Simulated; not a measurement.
# Mn3SnN: single point with PBE

Crystal: Mn3SnN.

```
Sn Mn N
1.0
     4.06000    0.00000    0.00000
     0.00000    4.06000    0.00000
     0.00000    0.00000    4.06000
Sn Mn N
1 3 1
Direct
  0.00000 0.00000 0.00000
  0.50000 0.50000 0.00000
  0.50000 0.00000 0.50000
  0.00000 0.50000 0.50000
  0.50000 0.50000 0.50000
```

| Quantity | Value |
| --- | --- |
| Program | unnamed code |
| Task | single point |
| Functional | PBE |
| Potentials or basis | built-in PAW |
| Cutoff | 420 eV (not typed: the program's choice for these potentials) |
| k mesh | 7 × 7 × 7 |
| Occupations | fermi-dirac, width 0.05 eV |
| Spin | collinear spin, ferromagnetic start |
| Starting moments | [0.0, 4.0, 4.0, 4.0, 0.0] μB |

| Quantity | Value |
| --- | --- |
| Pressure | -5.5 GPa |
| Band gap on the k mesh | none (metal or under the smearing width) |
| Net moment | 8.39 μB per cell |
| Absolute moment | 8.94 μB per cell |
| Site moments | Sn -0.11; Mn +2.52; N -0.06 μB |

Levels at points of the mesh, in eV from the Fermi level:
Spin up:
```
           k point  band 34  band 35  band 36  band 37  band 38  band 39
(0.00, 0.00, 0.00)    -0.72    -0.72    -0.72     0.55     0.55     0.55
```
Spin down:
| k point | band 25 | band 26 | band 27 | band 28 | band 29 | band 30 | band 31 | band 32 |
| --- | --- | --- | --- | --- | --- | --- | --- | --- |
| (0.00, 0.00, 0.00) | -1.44 | -1.44 | -1.44 | 0.50 | 0.50 | 0.50 | 0.91 | 0.91 |

Wall time 19 s on 2 threads of Arm Neoverse V2, with other jobs on the host, peak memory 0.65 GiB.

Caveat: the magnetic or orbital state may not be the lowest; only a ferromagnetic start was run, and an antiferromagnetic order may lie lower in energy. With open d or f shells a metallic result of PBE can be an artefact of self-interaction; +U or a hybrid may open a gap.
